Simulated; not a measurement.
Runs of the program on MnS. Symmetry: F-43m, No. 216, cubic system. Conventional cell: a = 4.947 Å, b = 4.947 Å, c = 4.947 Å, α = 90.00°, β = 90.00°, γ = 90.00°. Mn (site symmetry -43m) has 4 S at 2.14 Å as nearest neighbours. Around S (site symmetry -43m) lie 4 Mn at 2.14 Å. The cell is a database's computed one.

```csv
level,U,gap on the mesh (eV),pressure (GPa),moment (μB)
PBEsol+U,Mn d U = 6 eV,none,61.9,4.88
PBEsol+U,Mn d U = 4 eV,none,48.7,4.47
PBEsol+U,Mn d U = 2 eV,none,34.6,3.93
PBEsol+U,Mn d U = 8 eV,none,68.0,4.97
PBEsol,-,none,(a),0.24
```

Alike in all rows: task density of states; potentials or basis all-electron LAPW, scalar-relativistic; spin collinear, ferromagnetic start; cell as given; k mesh 9 × 9 × 9; cutoff (eV) 344; smearing fermi-dirac 0.05 eV; basis error allowed 0.001 eV/atom.

Task: Fill in the values left out.

Result: (a) -3.0.

Caveats: the magnetic state may not be the lowest (some runs); the pressure on the cell as given is tens of GPa (some runs); U is the effective U less J, on atomic orbitals that reach past the spheres (some runs); a cell with one magnetic atom can't hold antiferromagnetic order, which such compounds often take (some runs); the moment fell far below its start of 4 μB, so a state of higher moment may lie lower in energy (some runs); semilocal functionals often make such compounds metallic where correlation or magnetic order opens a gap, which also shifts bond lengths (some runs); the starting moments weren't kept (some runs).

A gap of «none» marks a metal or a gap under the smearing width.

Timing: 5 timed runs behind this (inputs of 2 atoms) took 17 to 79 s of wall time each (median 20 s), on 2 threads of Arm Neoverse V2. Launch command: `dft run input.yaml --threads 2 --pin off --max-ram 6144MiB --backend cpu --events-out ev --progress --plain --runs-dir out`. The hosts were shared with other jobs. The program was a development build.
